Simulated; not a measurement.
Strain response of Mo$_{2}$N

Level of theory: DFT PBEsol, scalar-relativistic, plane waves, PAW. Settings: 420 eV cutoff, 8×8×6 k-mesh, Gaussian smearing of 0.10 eV, no spin polarisation.

Reference structure (relaxed):

```xyz
12
Lattice="4.2135 0.0000 0.0000 0.0000 4.2135 0.0000 0.0000 0.0000 7.9548" Properties=species:S:1:pos:R:3 pbc="T T T"
Mo    0.0000    0.0000    2.0727
Mo    2.1067    0.0000    0.0839
Mo    2.1067    0.0000    3.8935
Mo    2.1067    2.1067    1.9048
Mo    2.1067    2.1067    6.0501
Mo    0.0000    2.1067    4.0614
Mo    0.0000    2.1067    7.8709
Mo    0.0000    0.0000    5.8822
N     0.0000    0.0000    0.0000
N     0.0000    2.1067    1.9887
N     2.1067    2.1067    3.9774
N     2.1067    0.0000    5.9661
```

Deformation: all cell vectors scaled alike, the atoms relaxed, all within the symmetry that the strain leaves. Energies are extrapolated to zero smearing. On this cell's mesh the reference holds a stress of up to 0.10 GPa.

```
strain (%)  ΔE (meV/atom) a (Å) b (Å) c (Å)
      -4.5          253.3  4.024  4.024  7.597
      -3.0          106.6  4.087  4.087  7.716
      -1.5           25.2  4.150  4.150  7.836
      +0.0            0.0  4.213  4.213  7.955
      +1.5           22.8  4.277  4.277  8.074
      +3.0           85.9  4.340  4.340  8.193
      +4.5          182.0  4.403  4.403  8.313
```

Problem. What stiffness (1/V) d²E/dε² at zero strain does a cubic fit over all points give?

Solution. A cubic fit gives (1/V) d²E/dε² = 2928 GPa at zero strain (nine times the bulk modulus at fixed shape).

Wall time of the runs with 12 atoms in the input, where recorded: PBEsol single point, 54 s; PBEsol relaxation (6 runs), 2.4 to 3.1 min each. They ran on one thread of Arm Neoverse V1. Launch command: `dft run input.yaml --threads 1 --pin off --max-ram 2560MiB --backend cpu --events-out ev --progress --plain --runs-dir out`. This isn't a like-for-like benchmark. The hosts were shared, so the times are rough. The program was a development build.
